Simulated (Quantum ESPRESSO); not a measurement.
Runs of Quantum ESPRESSO 7.5 on TaW. The structure is orthorhombic, space group Cmmm (No. 65). Conventional cell: a = 3.228 Å, b = 4.614 Å, c = 4.521 Å, α = 90.00°, β = 90.00°, γ = 90.00°. W (site symmetry mmm) is surrounded by 4 Ta at 2.78 Å and 4 W at 2.82 Å. Ta (site symmetry mmm) is surrounded by 4 W at 2.78 Å and 4 Ta at 2.82 Å. The cell comes from a database or a generator and needn't be the stable form of this composition.

| task | level | potentials or basis | cell | form of the LDA correlation | gap on the mesh (eV) | pressure (GPa) | V0 of scaled cells (Å³/atom) | B0 (GPa) |
| --- | --- | --- | --- | --- | --- | --- | --- | --- |
| single point | PBEsol | GBRV 1.5 PBEsol | as given | - | none | -5.0 | - | - |
| equation of state | LDA | GBRV 1.5 LDA | as given | PZ81 | - | - | (a) | 277 |
| band structure | PBEsol | GBRV 1.5 PBEsol | as given | - | none | -5.0 | - | - |
| single point | PBEsol | GBRV 1.5 PBEsol | atoms moved at random, drawn with an rms of 0.05 Å | - | none | -5.0 | - | - |
| equation of state | PBEsol | GBRV 1.5 PBEsol | as given | - | - | - | 16.51 | 265 |

Alike in all rows: no spin polarisation; k mesh 10 × 10 × 6; cutoff (eV) 762; smearing fermi-dirac 0.05 eV.

Problem. Fill in the values left out.

Solution. (a) 16.18.

Caveats: the cell was scaled at fixed shape and fractional positions, which overstates the stiffness of a crystal with free parameters, most of all of layers and chains (some runs); spin-orbit coupling is left out, which moves the levels of the heavy elements (some runs).

A k mesh can miss the band edges, and the runs leave out spin-orbit coupling on Ta, W.

A gap of «none» marks a metal or a gap under the smearing width.

Wall-clock times with 2 atoms in the input: PBEsol band structure, 1.7 min; PBEsol single point (2 runs), 90 s to 2.5 min each; LDA equation of state, 8.1 min; PBEsol equation of state, 9.4 min. They ran on 2 MPI ranks of Intel Xeon at 2.5 GHz (Skylake/Cascade Lake). Launch command of the longest: `OMP_NUM_THREADS=1 mpirun -n 2 pw.x -nk 2 -in pw.in > pw.out`. Each time covers all that its run computed. The hosts were shared with other jobs.
